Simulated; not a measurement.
Write the native input for the program that does the following.

```yaml
Task: relaxation of cell and atoms
Functional: LDA
Potentials_or_basis: all-electron LAPW, scalar-relativistic
Basis_error_allowed: 0.001 eV/atom
k_mesh: 8 × 8 × 8
Occupations: fermi-dirac, width 0.05 eV
Spin: no spin polarisation
Target_pressure: 20 GPa
```

Crystal: HgSe.

```
Hg Se
1.0
     0.00000    3.03900    3.03900
     3.03900    0.00000    3.03900
     3.03900    3.03900    0.00000
Hg Se
1 1
Cartesian
  0.0000 0.0000 0.0000
  4.5585 4.5585 4.5585
```

The input as run:

input.yaml

```yaml
crystal:
  lattice:
    - [0.0, 3.039, 3.039]
    - [3.039, 0.0, 3.039]
    - [3.039, 3.039, 0.0]
  atoms:
    - { symbol: Hg, position: [0.0, 0.0, 0.0] }
    - { symbol: Se, position: [0.75, 0.75, 0.75] }
kpoints:
  mp_grid: { grid: [8, 8, 8] }
scf:
  occupations: { method: fermi_dirac, width: 0.05 }
hamiltonian:
  xc: lda
  pseudopotentials: { kind: all_electron, lapw: { basis_error: 0.001 } }
output:
  forces: true
  stress: true
relax:
  f_tol: 0.02
  max_steps: 60
  cell: { p_target: 20 }
```

Potentials or basis: all-electron LAPW, scalar-relativistic.

Run with:

```bash
$ dft run input.yaml --threads 1 --pin off --max-ram 3072MiB --backend cpu --events-out ev --progress --plain --runs-dir out
```

Results of the run:

```json
{
  "Relaxed volume": "22.67 Å³/atom",
  "Relaxed cell": "a = 4.003 Å, b = 4.003 Å, c = 4.003 Å, α = 60.00°, β = 60.00°, γ = 60.00°",
  "Space group after relaxing (to 0.05 Å)": "F-43m (No. 216)",
  "Energy change on relaxing (the enthalpy is what falls)": "+264.4 meV/atom",
  "Ionic steps": "6",
  "Pressure after relaxing": "20.0 GPa"
}
```

Caveat: the volume moved by over 15 %.

It took 88 s on 1 thread of Arm Neoverse V1, on a shared host, peak memory 0.34 GiB.
